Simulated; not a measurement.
# Relaxation: ZrGeS

Run with:

```bash
dft run input.yaml --threads 2 --pin off --max-ram 2560MiB --backend cpu --events-out ev --progress --plain --runs-dir out
```

The input file (plane waves):

```yaml
crystal:
  lattice:
    - [3.625727, 0.0, 0.0]
    - [0.0, 3.625727, 0.0]
    - [0.0, 0.0, 8.018396]
  atoms:
    - { symbol: Zr, position: [0.0, 0.5, 0.276] }
    - { symbol: Zr, position: [0.5, 0.0, 0.724] }
    - { symbol: S, position: [0.0, 0.5, 0.622] }
    - { symbol: S, position: [0.5, 0.0, 0.378] }
    - { symbol: Ge, position: [0.0, 0.0, 0.0] }
    - { symbol: Ge, position: [0.5, 0.5, 0.0] }
  symmetry: { tolerance: 0.0003 }
kpoints:
  mp_grid: { grid: [9, 9, 4], shift: [0, 0, 0] }
magnetization:
  spin_polarized: false
scf:
  occupations: { method: fermi_dirac }
  lower_state_search: "off"
hamiltonian:
  pseudopotentials: { kind: paw }
  xc: pbe
basis:
  ecutwfc: 420
  fft_grid_basis: typed
relax:
  max_steps: 80
  f_tol: 0.03
output:
  forces: true
  stress: true
  eigenvalues: true
  bader: true
  populations: true
  elf: true
  write_potential: true
  volumetric_format: npy
  dos:
    e_range: [-12, 8]
    de: 0.05
    projected: { site_lists: { Ge: [Ge], S: [S], Zr: [Zr] } }
  write_density: true
checkpoint:
  read: saved_state
```

Origin of the cell: a database entry, scaled a little.

The smearing width isn't typed, so it takes its default of 0.1 eV.

The saved state is a converged single point of the same cell.

Excerpt of the output:

```
Warning: output.stress: scf.convergence.dr2_threshold = 1e-7 eV (the SCF's general default) is looser than the 6e-10 eV advised for a printed stress (1e-10 eV for each atom of the cell: 6). W […]
Pseudopotentials: kind: paw
Pseudopotential: Zr, paw, valence charge 12, recommended cutoff 420 eV (normal), Zr.paw
Pseudopotential: S, paw, valence charge 6, recommended cutoff 420 eV (normal), S.paw
Pseudopotential: Ge, paw, valence charge 14, recommended cutoff 420 eV (normal), Ge.paw
Functional definition: PBE
  exchange = pbe_x(kappa = kappa, mu = beta*pi^2/3)
  correlation = pbe_c(beta = beta)
Crystal: 6 atoms, lattice volume = 105.409 Å³
Basis set: ecut = 420 eV, 2051 PW (Γ), exchange–correlation on 50×50×108 points (8 copies of the dense FFT grid, shifted against one another)
Bands: 39, of which v1, the nominal top of the filled ones, is band 32 counted from 1 (31 counted from 0)
[… 10 lines left out …]
Initial density: read from a saved state, or passed on in memory by an earlier SCF of this step, an earlier step, the calling program or the single point that the run made first
Functional: x = pbe(κ = 0.804, μ = 0.219515), c = pbe(β = 0.066725)
SCF iter   1: F=—  HF=-18768.741851 eV  Δρ=1.23e-3  dr2=1.70e-3
SCF iter   2: F=—  HF=-18768.742582 eV  Δρ=6.71e-4  dr2=5.39e-4
SCF iter   3: F=—  HF=-18768.742858 eV  Δρ=1.26e-4  dr2=3.35e-5
SCF iter   4: F=—  HF=-18768.742851 eV  Δρ=5.58e-5  dr2=4.63e-6
SCF iter   5: F=—  HF=-18768.742851 eV  Δρ=2.20e-5  dr2=8.62e-7
SCF iter   6: F=-18768.742851 eV  HF=-18768.742851 eV  Δρ=5.44e-6  dr2=6.26e-8
relax step   1: F+E_penalty+E_count = -18768.742851 eV  Δ(F+E_penalty+E_count) = +0.000e0 eV  max|allowed force component| = 8.834e-2 eV/Å  Δτ_max = 0.0000 Å  (6 SCF iters, accepted)
relax step   2: F+E_penalty+E_count = -18768.741360 eV  Δ(F+E_penalty+E_count) = +1.491e-3 eV  max|allowed force component| = 1.475e-1 eV/Å  Δτ_max = 0.0260 Å  (7 SCF iters, rejected (line search))
relax step   3: F+E_penalty+E_count = -18768.744038 eV  Δ(F+E_penalty+E_count) = -1.187e-3 eV  max|allowed force component| = 1.245e-2 eV/Å  Δτ_max = 0.0105 Å  (6 SCF iters, accepted)
SCF 3 converged in 6 iterations: F = -18768.744038 eV  dr2 = 4.82e-8
SCF converged after 6 iterations
Free energy (F): -18768.744038 eV
Harris-Foulkes:  -18768.744038 eV  (|F-HF|=2.30e-8)
Internal energy: -18768.708826 eV  (E = F + TS)
E sigma→0 (E₀):  -18768.726432 eV
Entropy (-TS):   -0.035212 eV (-5.869 meV/atom)
Fermi energy:    13.711445 eV
--- Per-component energies (eV) ---
  E_band       = -315.803066
  E_kinetic    = 1110.327498
  E_local      = -6712.874149  (includes V_loc(G=0)·N_el)
  E_nonlocal   = 1051.999247
  E_hartree    = 2862.448399
  E_xc         = -674.642149
  E_vxc        = -694.217345  (∫ρ·V_xc dr)
  E_paw        = -11147.980672  (= ΣΔE_a)
  E_vpaw       = -795.927496  (= ΣTr[D̂ρ^β])
  E_aug_tail   = 0.000651  (compensation charges beyond the density's cutoff)
  E_ewald      = -5257.987652
  E_smearing   = -0.035212  (= −TS)
  Σ components = -18768.744038   (vs F -18768.744038, Δ=0.00e0)
--- Forces (eV/Å), atoms counted from 1 ---
  atom   1  Zr     0.000000     0.000000    -0.012449
  atom   2  Zr     0.000000     0.000000     0.012449
  atom   3  S      0.000000     0.000000     0.001450
  atom   4  S      0.000000     0.000000    -0.001450
  atom   5  Ge     0.000000     0.000000     0.000000
  atom   6  Ge     0.000000     0.000000     0.000000
  max |Σ_I F_I| component: 1.73e-18 eV/Å
--- Stress (GPa, compression-positive) ---
        2.635139       0.000000       0.000000
        0.000000       2.635139       0.000000
        0.000000       0.000000       2.767845
  P = ⅓ Tr σ = 2.6794 GPa (26.794 kbar)
--- Relaxed structure (3 steps of the walk, 2 accepted, 0 SCFs on fresh bases) ---
  F+E_penalty+E_count = -18768.744038 eV   max|allowed force component| = 1.245e-2 eV/Å
  atoms:
    - { symbol: Zr, position: [0.0, 0.5, 0.276753] }
    - { symbol: Zr, position: [0.5, 0.0, 0.723247] }
    - { symbol: S, position: [0.0, 0.5, 0.620695] }
    - { symbol: S, position: [0.5, 0.0, 0.379305] }
    - { symbol: Ge, position: [0.0, 0.0, 0.0] }
    - { symbol: Ge, position: [0.5, 0.5, 0.0] }
--- Löwdin populations: 6 sites ---
  site symbol       q [e]
     0     Zr     11.4676
     1     Zr     11.4676
     2      S      6.2732
     3      S      6.2732
     4     Ge     14.1475
     5     Ge     14.1475
  spilling = 0.003493 (of n_electrons = 64.000000)
--- Bader charges: 6 sites ---
  site symbol  charge [e]  shift [e]
     0     Zr      1.7036     0.0005
     1     Zr      1.7036     0.0005
     2      S     -1.1673     0.0005
     3      S     -1.1673     0.0005
     4     Ge     -0.5363     0.0000
     5     Ge     -0.5363     0.0000
  estimated error of the sums over rays = 6.6e-4 e
```

Before:

Space group P4/nmm (No. 129); the run's cell has a = 3.626 Å, b = 3.626 Å, c = 8.018 Å, α = 90.00°, β = 90.00°, γ = 90.00°. Shortest distances: Ge–Ge 2.56 Å, S–Zr 2.69 Å, Ge–Zr 2.86 Å, S–S 3.23 Å, Ge–S 3.53 Å.

The relaxed structure.

Space group P4/nmm (No. 129); the run's cell has a = 3.626 Å, b = 3.626 Å, c = 8.018 Å, α = 90.00°, β = 90.00°, γ = 90.00°. Shortest distances: Ge–Ge 2.56 Å, S–Zr 2.69 Å, Ge–Zr 2.87 Å, S–S 3.21 Å, Ge–S 3.54 Å.

```yaml
Free_energy_lowered_by: 0.2 meV/atom
Final_pressure: 2.68 GPa
Relaxation_steps_listed: 3
```

Caveats: no moments, though an odd count or open d shells may carry them; the SCF threshold is looser than advised for a stress; the relaxation held the start's symmetry, so the end may be a saddle point.

It ran for 42 s on 2 threads of Arm Neoverse V1, on a shared host, peak memory 0.5 GiB, from a saved density.
